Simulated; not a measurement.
**LaCu2: a single-point run**

Aim: a sound single-point run of LaCu2. The structure is shown as the input types it.

Program: an electronic-structure code. Level of theory: DFT, PBE, PAW with the program's default frozen-core files, scalar-relativistic. These are calculated values, not measurements.

1 further run of the same task is left out (it didn't finish).

**1. The starting structure**

It takes space group Cmmm (No. 65, orthorhombic). The conventional cell has a = 2.299 Å, b = 3.982 Å, c = 2.021 Å, α = 90.00°, β = 90.00°, γ = 90.00°. La (site symmetry mmm) is surrounded by 12 Cu at 1.64 to 1.73 Å. Cu (site symmetry m2m) has 1 Cu at 1.17 Å as nearest neighbours.

Structure file:

```
La Cu
1.0
     2.29927    0.00000    0.00000
    -1.14964    1.99123    0.00000
     0.00000    0.00000    2.02093
La Cu
1 2
Cartesian
  0.0000 0.0000 0.0000
  -0.0690 1.2877 1.0105
  1.2186 0.7036 1.0105
```

**2. The run**

The input, input.yaml:

```yaml
crystal:
  lattice:
    - [2.29927406, 0.0, 0.0]
    - [-1.14963703, 1.99122975, 0.0]
    - [0.0, 0.0, 2.02092696]
  atoms:
    - { symbol: La, position: [0.0, 0.0, 0.0] }
    - { symbol: Cu, position: [0.2933333333, 0.6466666667, 0.5] }
    - { symbol: Cu, position: [0.7066666667, 0.3533333333, 0.5] }
kpoints:
  mp_grid: { grid: [8, 8, 8] }
scf:
  occupations: { method: fermi_dirac, width: 0.05 }
  max_iter: 50
hamiltonian:
  xc: pbe
  pseudopotentials: { kind: paw }
output:
  forces: true
  stress: true
  eigenvalues: true
  efg: { contact_densities: true }
  populations: true
```

Command:

```sh
> dft run input.yaml --threads 1 --pin off --max-ram 3072MiB --backend cpu --events-out ev --progress --plain --runs-dir out
```

What happens when this is run?

The program finished normally, with warnings (gradients without spin orbit). It gives a pressure of 8293 GPa and a largest force of 100.4 eV/Å, which is large; a structure far from rest gives such values too, whatever the setting.

The structure is shrunk by the factor 0.529 between bohr and ångström. The shortest distance in the input is 1.17 Å, between atoms 2 (Cu) and 3 (Cu).

The cure: remove the wrong conversion.

Of two timed runs behind this (inputs of 3 atoms), the shorter took 11 s of wall time and the longer 13 s, on one thread of Arm Neoverse V2. The hosts were shared, and the program was a development build.
